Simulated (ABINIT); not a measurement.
# NbB2 (P6/mmm) in ABINIT: a series of runs

The runs below take NbB2 through equation of state, band structure, with LDA, PBE, HCTH407.

Everything below comes from runs of ABINIT 10.8.3 (patched build). Logs are shortened: lines on timing, memory, paths and dates and some standing lists are left out, and cuts for length are marked. The log counts tension as positive stress, the text compression.

### 1 The structure

It takes space group P6/mmm (No. 191, hexagonal). Conventional cell: a = 3.086 Å, b = 3.086 Å, c = 3.306 Å, α = 90.00°, β = 90.00°, γ = 120.00°. Nb (site symmetry 6/mmm) has 12 B at 2.43 Å as nearest neighbours. Around B (site symmetry -6m2) lie 3 B at 1.78 Å.

### 2 Equation of state, LDA

Input file run.abi:

```
# Datasets: one volume each
ndtset 7
getwfk -1
scalecart1 3*0.9795861087
scalecart2 3*0.9864848297
scalecart3 3*0.9932883884
scalecart4 3*1.0000000000
scalecart5 3*1.0066227096
scalecart6 3*1.0131594038
scalecart7 3*1.0196128224

# Pseudopotentials
pp_dirpath "./"
pseudos "Nb.LDA_PW-JTH.xml, B.LDA_PW-JTH.xml"

# Structure
acell 3*1.0 Angstrom
rprim
     3.0860000000     0.0000000000     0.0000000000
    -1.5430000000     2.6725543961     0.0000000000
     0.0000000000     0.0000000000     3.3060000000
ntypat 2
znucl 41 5
natom 3
typat 1 2 2
xred
     0.0000000000     0.0000000000     0.0000000000
     0.6666666667     0.3333333333     0.5000000000
     0.3333333333     0.6666666667     0.5000000000

# Plane-wave basis
ecut 10.0
pawecutdg 20.0
pawovlp 30

# k points
kptopt 1
ngkpt 10 10 8
nshiftk 1
shiftk 0.0 0.0 0.0

# Exchange and correlation
ixc 7

# Bands and occupations
nband 14
occopt 3
tsmear 0.05 eV

# SCF cycle
nstep 100
tolvrs 1.0e-9

# Output
iomode 3
prtwf 1
prtden 0
prteig 0
prtebands 0
enunit 2
```

Potentials or basis: JTH PAW LDA v2.0.

The run is started by

```
$ abinit run.abi > log 2>&1
```

run.abo:

```text
.Version 10.8.3 of ABINIT
 DATASET    1 : space group P6/m m m (#191); Bravais hP (primitive hexag.)
================================================================================
 Values of the parameters that define the memory need for DATASET  1.
     intxc =       0    ionmov =       0      iscf =      17    lmnmax =      18
     lnmax =       6     mgfft =      18  mpssoang =       3    mqgrid =    3001
     natom =       3  nloc_mem =       2    nspden =       1   nspinor =       1
    nsppol =       1      nsym =      24    n1xccc =       1    ntypat =       2
    occopt =       3   xclevel =       1
       mpw =         268          nfft =        5832          nkpt =          70
 PAW method is used; the additional fine FFT grid is defined by:
   mgfftf=        27    nfftf =     15552
================================================================================
================================================================================
[... 71 lines left out ...]
 DATASET    7 : space group P6/m m m (#191); Bravais hP (primitive hexag.)
================================================================================
 Values of the parameters that define the memory need for DATASET  7.
     intxc =       0    ionmov =       0      iscf =      17    lmnmax =      18
     lnmax =       6     mgfft =      20  mpssoang =       3    mqgrid =    3001
     natom =       3  nloc_mem =       2    nspden =       1   nspinor =       1
    nsppol =       1      nsym =      24    n1xccc =       1    ntypat =       2
    occopt =       3   xclevel =       1
       mpw =         306          nfft =        6480          nkpt =          70
 PAW method is used; the additional fine FFT grid is defined by:
   mgfftf=        27    nfftf =     15552
================================================================================
================================================================================

--------------------------------------------------------------------------------
------------- Echo of variables that govern the present computation ------------
--------------------------------------------------------------------------------
 -outvars: echo values of preprocessed input variables --------
            acell      1.8897261259E+00  1.8897261259E+00  1.8897261259E+00 Bohr
              amu      9.29063800E+01  1.08110000E+01
             ecut      1.00000000E+01 Hartree
           enunit           2
           getwfk          -1
                       outvar_i_n : Printing only first  50 k-points.
              ixc           7
           jdtset        1    2    3    4    5    6    7
                       outvar_i_n : Printing only first  50 k-points.
         kptrlatt       10    0    0      0   10    0      0    0    8
          kptrlen1     4.89592010E+01
          kptrlen2     4.93039954E+01
          kptrlen3     4.96440337E+01
          kptrlen4     4.99794766E+01
          kptrlen5     5.03104761E+01
          kptrlen6     5.06371767E+01
          kptrlen7     5.09597152E+01
            natom           3
            nband          14
           ndtset           7
            ngfft1         18      18      18
            ngfft2         18      18      18
            ngfft3         18      18      18
            ngfft4         18      18      18
            ngfft5         18      18      18
            ngfft6         18      18      20
            ngfft7         18      18      20
          ngfftdg          24      24      27
             nkpt          70
            nstep         100
             nsym          24
           ntypat           2
                       prtocc : prtvol=0, do not print more k-points.
           occopt           3
        pawecutdg      2.00000000E+01 Hartree
          pawovlp      3.0000000000E+01
           prtden           0
        prtebands           0
           prteig           0
            rprim1     3.0230027314E+00  0.0000000000E+00  0.0000000000E+00
                      -1.5115013657E+00  2.6179971612E+00  0.0000000000E+00
                       0.0000000000E+00  0.0000000000E+00  3.2385116754E+00
            rprim2     3.0442921845E+00  0.0000000000E+00  0.0000000000E+00
                      -1.5221460922E+00  2.6364343683E+00  0.0000000000E+00
                       0.0000000000E+00  0.0000000000E+00  3.2613188470E+00
            rprim3     3.0652879666E+00  0.0000000000E+00  0.0000000000E+00
                      -1.5326439833E+00  2.6546172490E+00  0.0000000000E+00
                       0.0000000000E+00  0.0000000000E+00  3.2838114121E+00
[... 12 lines left out ...]
          spgroup         191
           tolvrs      1.00000000E-09
           tsmear      1.83746611E-03 Hartree
            typat      1  2  2
           useylm           1
                       outvars : Printing only first  50 k-points.
           xangst1     0.0000000000E+00  0.0000000000E+00  0.0000000000E+00
                       1.5115013657E+00  8.7266572039E-01  1.6192558377E+00
                       1.2875568489E-16  1.7453314408E+00  1.6192558377E+00
           xangst2     0.0000000000E+00  0.0000000000E+00  0.0000000000E+00
                       1.5221460922E+00  8.7881145610E-01  1.6306594235E+00
                       1.6634693038E-16  1.7576229122E+00  1.6306594235E+00
           xangst3     0.0000000000E+00  0.0000000000E+00  0.0000000000E+00
                       1.5326439833E+00  8.8487241634E-01  1.6419057060E+00
                       1.2562594878E-16  1.7697448327E+00  1.6419057060E+00
           xangst4     0.0000000000E+00  0.0000000000E+00  0.0000000000E+00
                       1.5430000000E+00  8.9085146537E-01  1.6530000000E+00
                       3.1119500753E-17  1.7817029307E+00  1.6530000000E+00
           xangst5     0.0000000000E+00  0.0000000000E+00  0.0000000000E+00
                       1.5532188409E+00  8.9675131592E-01  1.6639473390E+00
                       1.2258025802E-16  1.7935026318E+00  1.6639473390E+00
           xangst6     0.0000000000E+00  0.0000000000E+00  0.0000000000E+00
                       1.5633049601E+00  9.0257453953E-01  1.6747524945E+00
[... 10 lines left out ...]
            xcart3     0.0000000000E+00  0.0000000000E+00  0.0000000000E+00
                       2.8962773770E+00  1.6721665232E+00  3.1027521090E+00
                       2.3739863749E-16  3.3443330465E+00  3.1027521090E+00
            xcart4     0.0000000000E+00  0.0000000000E+00  0.0000000000E+00
                       2.9158474123E+00  1.6834652884E+00  3.1237172861E+00
                       5.8807333598E-17  3.3669305768E+00  3.1237172861E+00
            xcart5     0.0000000000E+00  0.0000000000E+00  0.0000000000E+00
                       2.9351582229E+00  1.6946143901E+00  3.1444047586E+00
                       2.3164311611E-16  3.3892287803E+00  3.1444047586E+00
            xcart6     0.0000000000E+00  0.0000000000E+00  0.0000000000E+00
                       2.9542182258E+00  1.7056186879E+00  3.1648235433E+00
                       3.7685140552E-16  3.4112373758E+00  3.1648235433E+00
            xcart7     0.0000000000E+00  0.0000000000E+00  0.0000000000E+00
                       2.9730354097E+00  1.7164827941E+00  3.1849821985E+00
                      -1.0403707037E-16  3.4329655882E+00  3.1849821985E+00
             xred      0.0000000000E+00  0.0000000000E+00  0.0000000000E+00
                       6.6666666667E-01  3.3333333333E-01  5.0000000000E-01
                       3.3333333333E-01  6.6666666667E-01  5.0000000000E-01
            znucl       41.00000    5.00000

================================================================================

 chkinp: Checking input parameters for consistency, jdtset=   1.

 chkinp: Checking input parameters for consistency, jdtset=   2.
[... 40 lines left out ...]
 getcut: wavevector=  0.0000  0.0000  0.0000  ngfft=  24  24  27
         ecut(hartree)=     20.000   => boxcut(ratio)=   2.08686

--- Pseudopotential description ------------------------------------------------
- pspini: atom type   1  psp file is ./Nb.LDA_PW-JTH.xml
 Pseudopotential format is: paw10
 basis_size (lnmax)=  6 (lmn_size= 18), orbitals=   0   0   1   1   2   2
 Spheres core radius: rc_sph= 2.22094190
 Shapefunction is BESSEL type: shapef(r,l)=aa(1,l)*jl(q(1,l)*r)+aa(2,l)*jl(q(2,l)*r)
 Radius for shape functions =  1.90969629
 Compensation charge density is not taken into account in XC energy/potential

- pspini: atom type   2  psp file is ./B.LDA_PW-JTH.xml
 Pseudopotential format is: paw10
 basis_size (lnmax)=  4 (lmn_size=  8), orbitals=   0   0   1   1
 Spheres core radius: rc_sph= 1.70616958
 Shapefunction is SIN type: shapef(r)=[sin(pi*r/rshp)/(pi*r/rshp)]**2
 Radius for shape functions =  1.40269776
 Compensation charge density is not taken into account in XC energy/potential

   4.47032233E+02                                ecore*ucvol(ha*bohr**3)
--------------------------------------------------------------------------------

[... 1345 lines left out ...]
-Cartesian components of stress tensor (GPa)         [Pressure= -2.3321E+01 GPa]
- sigma(1 1)=  2.34470843E+01  sigma(3 2)=  0.00000000E+00
- sigma(2 2)=  2.34470843E+01  sigma(3 1)=  0.00000000E+00
- sigma(3 3)=  2.30685796E+01  sigma(2 1)=  0.00000000E+00

== END DATASET(S) ==============================================================
================================================================================

 -outvars: echo values of variables after computation  --------
            acell      1.8897261259E+00  1.8897261259E+00  1.8897261259E+00 Bohr
           etotal1    -6.3551692807E+01
           etotal2    -6.3553150960E+01
           etotal3    -6.3553740498E+01
           etotal4    -6.3553522097E+01
           etotal5    -6.3552529940E+01
           etotal6    -6.3550884753E+01
           etotal7    -6.3548639880E+01
            fcart1    -0.0000000000E+00 -5.6694360885E-31 -0.0000000000E+00
                      -0.0000000000E+00  1.9843026310E-30 -0.0000000000E+00
                      -0.0000000000E+00 -1.4173590221E-30 -0.0000000000E+00
            fcart2    -0.0000000000E+00 -0.0000000000E+00 -0.0000000000E+00
                      -0.0000000000E+00 -0.0000000000E+00 -0.0000000000E+00
                      -0.0000000000E+00 -0.0000000000E+00 -0.0000000000E+00
            fcart3    -0.0000000000E+00 -0.0000000000E+00 -0.0000000000E+00
                       5.8105735240E-30 -1.0064208565E-29 -0.0000000000E+00
                      -5.8105735240E-30  1.0064208565E-29 -0.0000000000E+00
            fcart4     1.9238584038E-30  1.1107401673E-30 -0.0000000000E+00
[... 52 lines left out ...]
           xangst3     0.0000000000E+00  0.0000000000E+00  0.0000000000E+00
                       1.5326439833E+00  8.8487241634E-01  1.6419057060E+00
                       1.2562594878E-16  1.7697448327E+00  1.6419057060E+00
           xangst4     0.0000000000E+00  0.0000000000E+00  0.0000000000E+00
                       1.5430000000E+00  8.9085146537E-01  1.6530000000E+00
                       3.1119500753E-17  1.7817029307E+00  1.6530000000E+00
           xangst5     0.0000000000E+00  0.0000000000E+00  0.0000000000E+00
                       1.5532188409E+00  8.9675131592E-01  1.6639473390E+00
                       1.2258025802E-16  1.7935026318E+00  1.6639473390E+00
           xangst6     0.0000000000E+00  0.0000000000E+00  0.0000000000E+00
                       1.5633049601E+00  9.0257453953E-01  1.6747524945E+00
                       1.9942117556E-16  1.8051490791E+00  1.6747524945E+00
           xangst7     0.0000000000E+00  0.0000000000E+00  0.0000000000E+00
                       1.5732625850E+00  9.0832357694E-01  1.6854199954E+00
                      -5.5054046690E-17  1.8166471539E+00  1.6854199954E+00
             xred      0.0000000000E+00  0.0000000000E+00  0.0000000000E+00
                       6.6666666667E-01  3.3333333333E-01  5.0000000000E-01
                       3.3333333333E-01  6.6666666667E-01  5.0000000000E-01
 Calculation completed.
```

It took 48 s on 1 thread of Arm Neoverse V1, shared host; peak memory 0.11 GiB.

What came out:

```
Equilibrium volume                        : 8.94 Å³/atom
Bulk modulus at fixed shape and positions : 313 GPa
Pressure derivative of the bulk modulus   : 3.7 (rough: it moves with the points fitted)
```

Energy against volume, from the lowest point:
| volume (Å³/atom) | energy (meV/atom) |
| --- | --- |
| 8.543 | 18.57 |
| 8.725 | 5.35 |
| 8.907 | 0.00 |
| 9.089 | 1.98 |
| 9.271 | 10.98 |
| 9.452 | 25.90 |
| 9.634 | 46.26 |

Caveat: the cutoff is too short for stress, so the log's stress isn't used; pressures at fixed basis lie under the slope of the energies; the cell was scaled at fixed shape and fractional positions, which overstates the stiffness of a crystal with free parameters, most of all of layers and chains; the atomic spheres overlap.

(Continued in part 2 of 2.)
